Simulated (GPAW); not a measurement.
# TiSi: relaxation of cell and atoms with PBEsol

Crystal: TiSi.

```
CELL_PARAMETERS angstrom
1.81618 -2.11762 0.00000
1.81618 2.11762 0.00000
0.00000 0.00000 3.80393
ATOMIC_POSITIONS crystal
Ti 0.50000 0.50000 0.00000
Si 0.00000 0.00000 0.50000
```

The cell comes from a database or a generator and needn't be the stable form of this composition.

- Program: GPAW 26.7.0
- Task: relaxation of cell and atoms
- Functional: PBEsol
- Potentials or basis: PAW data sets generated in the run's folder for this functional
- Cutoff: 600 eV
- Basis: pw
- k mesh: 8 × 8 × 6
- Occupations: fermi-dirac, width 0.05 eV
- Spin: no spin polarisation
- Maxiter: 150
- Optimizer: BFGS
- Fmax: 0.02 eV/Å
- Max steps: 60
- Convergence: density=1e-05 forces=0.0001

The relaxed volume is 14.11 Å³/atom and the relaxed cell is a = 2.729 Å, b = 2.729 Å, c = 3.813 Å, α = 90.00°, β = 90.00°, γ = 96.41°. The space group after relaxing (to 0.05 Å) is Cmmm (No. 65) and the energy gained by relaxing is 8.6 meV/atom. The ionic steps are 6. The pressure after relaxing is 0.0 GPa and the band gap on the k mesh is none (metal or under the smearing width).

Stress tensor (GPa, compression positive):
```
 0.14  0.00  0.00
 0.00  0.02  0.00
 0.00  0.00 -0.02
```

Step by step:
```csv
step,energy change (eV),largest force (eV/Å),pressure (GPa),volume (Å³)
1,0.0000,0.0000,-3.97,29.26
2,-0.0046,0.0000,-2.98,29.03
3,-0.0106,0.0000,0.45,28.30
4,-0.0113,0.0000,0.51,28.27
5,-0.0168,0.0000,0.35,28.18
6,-0.0171,0.0000,0.04,28.23
```

Final structure:
```
Ti Si
1.0
     1.81914   -2.03482    0.00000
     1.81914    2.03482    0.00000
     0.00000    0.00000    3.81271
Ti Si
1 1
Direct
  0.50000 0.50000 0.00000
  0.00000 0.00000 0.50000
```

Levels at points of the mesh, in eV from the Fermi level:
```csv
k point,band 6,band 7,band 8,band 9,band 10,band 11
"(0.00, 0.00, 0.00)",-2.66,-2.00,-1.36,1.79,2.30,3.18
"(0.00, 0.00, 0.50)",-6.73,-1.07,0.35,0.82,1.60,3.24
"(0.50, 0.00, 0.00)",-6.63,-3.15,-0.86,1.55,2.47,4.43
"(0.50, 0.00, 0.50)",-5.13,-2.69,-1.81,1.26,1.71,2.02
"(0.50, 0.50, 0.00)",-3.66,-1.95,-1.37,-1.03,-0.56,2.74
"(0.50, 0.50, 0.50)",-4.05,-3.75,-2.82,2.16,2.27,2.95
```

Run time: 97 s on 1 thread of Arm Neoverse V2, on a shared host, peak memory 0.27 GiB.

Caveat: the real-space grid changes only in steps as the cell moves.
